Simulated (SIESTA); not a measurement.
**TiPd in SIESTA: the effect of strain zz**

TiPd:

```
Pd Ti
1.0
     3.18000    0.00000    0.00000
     0.00000    3.18000    0.00000
     0.00000    0.00000    3.05280
Pd Ti
1 1
Direct
  0.00000 0.00000 0.00000
  0.50000 0.50000 0.50000
```

The cell isn't the ideal one: cell strained along z.

Alike in all runs:

```yaml
Program: SIESTA 5.4.2
Task: band structure
Functional: PBEsol
Potentials_or_basis: PseudoDojo 0.4 standard (PBEsol files)
Basis: DZP (energy shift 0.003 Ry; two zetas on semicore shells)
Grid_cutoff: 800 Ry
Energy_shift: 0.003 Ry
k_mesh: 8 × 8 × 8
Occupations: fermi-dirac, width 0.05 eV
Spin: no spin polarisation
```

Task: One run gave: pressure -6.8 GPa. Which strain zz did it use?
A. -0.02
B. 0.04
C. 0.02
D. 0
E. -0.04

Result: D.

| strain zz | pressure (GPa) |
| --- | --- |
| -0.04 | -0.4 |
| -0.02 | -3.8 |
| 0 | -6.8 |
| 0.02 | -9.5 |
| 0.04 | -11.9 |

Caveats: the basis of atomic orbitals isn't converged, which shifts pressures, moduli and gaps.

Timing: 5 timed runs behind this (PBEsol band structure; inputs of 2 atoms) took 75 to 81 s of wall time each (median 78 s), on one thread of Arm Neoverse V2. Launch command of the longest: `siesta < TiPd.fdf > TiPd.out 2>&1`. The hosts were shared, so the times are rough.
